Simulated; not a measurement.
The system is TiSe2.

```
CELL_PARAMETERS angstrom
3.53600 0.00000 0.00000
-1.76800 3.06227 0.00000
0.00000 0.00000 6.00400
ATOMIC_POSITIONS crystal
Se 0.66667 0.33333 0.74480
Se 0.33333 0.66667 0.25520
Ti 0.00000 0.00000 0.00000
```

Base run:

- Program: an electronic-structure code
- Functional: PBEsol
- Potentials or basis: built-in PAW
- Cutoff: 420 eV (not typed: the program's choice for these potentials)
- k mesh: 9 × 9 × 5
- Occupations: fermi-dirac, width 0.05 eV
- Spin: no spin polarisation

Its results: band gap on the k mesh none (metal or under the smearing width); pressure -2.3 GPa; largest force 0.096 eV/Å.

Q: The run is repeated on the same cell with these changes: functional from PBEsol to PBE; cutoff from 420 eV (not typed: the program's choice for these potentials) to 300 eV. What comes out?

A: Band gap on the k mesh none (metal or under the smearing width); pressure 1.4 GPa; largest force 0.077 eV/Å.

PBE binds less tightly than PBEsol, so the same cell stands under more pressure.

Caveats: this functional lacks dispersion, which binds the layers, so the pressure and a relaxed spacing across them are unreliable; the PAW data sets come from PBE, with cores solved anew for the run's functional, which leaves a small shift of forces and pressure (some runs); the pressure holds a Pulay correction of +4.7 GPa for the finite cutoff (some runs); the cutoff lies under the one recommended for these potentials (some runs).

Time and hardware: of two timed runs behind this (inputs of 3 atoms), the shorter took 1.6 s of wall time and the longer 5.6 s, on 2 threads of Arm Neoverse V1. Of these: PBE single point, 1.6 s. Launch command: `dft run input.yaml --threads 2 --pin off --max-ram 5120MiB --backend cpu --events-out ev --progress --plain --runs-dir out`. The hosts were shared, and the program was a development build.
